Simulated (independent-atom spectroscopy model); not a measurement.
# Ca₃NbGa₃Si₂O₁₄: X-ray fluorescence

Material: Ca₃NbGa₃Si₂O₁₄, density 3.972 g/cm³ (from a DFT-relaxed cell). Calculated with the Sherman equation for a thick sample under monochromatic light: primary fluorescence only, ideal detector. Only a fixed set of main lines is modelled (Kα, Kβ; from Sc Lℓ, Lη, Lα, Lβ1-4,6,15, Lγ1-3; from Gd Mα and Mβ, which are rough), and Siegbahn partners within 80 eV are merged at their weighted mean. Lines under 1 keV or 0.3 % are left out.

Conditions: 17.479 keV photons, incidence 45°, take-off 45° from the surface.

```csv
energy (keV),assignment,relative intensity,depth (μm)
3.690,"Ca Kα1,2",1.1,4.1
9.243,"Ga Kα1,2",100.0,24
10.263,"Ga Kβ1,3",17.0,29
```

The depth is the 1/e sampling depth of each line in this geometry.

No peak is listed for Nb, Si, O: its lines are not excited, lie outside the range or fall under the cut.
